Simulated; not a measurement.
TiFe:

```
Fe Ti
1.0
     2.97600    0.00000    0.00000
     0.00000    2.97600    0.00000
     0.00000    0.00000    2.97600
Fe Ti
1 1
Direct
  0.00000 0.00000 0.00000
  0.50000 0.50000 0.50000
```

Base run:

* Program: an electronic-structure code
* Functional: r2SCAN
* Potentials or basis: built-in PAW
* Cutoff: 500 eV
* Density cutoff: 2000 eV
* k mesh: 9 × 9 × 9
* Occupations: fermi-dirac, width 0.05 eV
* Spin: collinear spin, ferromagnetic start
* Starting moments: [3.0, 1.0] μB

Its results: band gap on the k mesh none (metal or under the smearing width); pressure -5.0 GPa; net moment 0.06 μB per cell; site moments Fe +0.78; Ti -0.46 μB.

Problem. The run is repeated on the same cell with these changes: occupations from fermi-dirac, width 0.05 eV to methfessel-paxton, width 0.1 eV; hubbard terms from none to Fe d U = 3 eV, Ti d U = 3.5 eV; hubbard projectors from none to ortho-atomic (the default). What comes out?

Solution. Band gap on the k mesh none (metal or under the smearing width); pressure 26.9 GPa; net moment 0.29 μB per cell; site moments Fe +2.63; Ti -1.54 μB.

Caveats: the magnetic or orbital state may not be the lowest; the PAW data sets come from PBE, with cores solved anew for the run's functional, which leaves a small shift of forces and pressure; the U is typed as a test and isn't derived for this compound (some runs).

Not every run made on this cell is shown here.

Wall time of the runs with 2 atoms in the input: r2SCAN+U single point, 8.9 s on 2 threads of Intel Xeon Platinum 8175M (Skylake/Cascade Lake); r2SCAN band structure, 12 s on 2 threads of Intel Xeon Platinum 8488C (Sapphire Rapids). Each time covers all that its run computed. The hosts were shared, and the program was a development build.
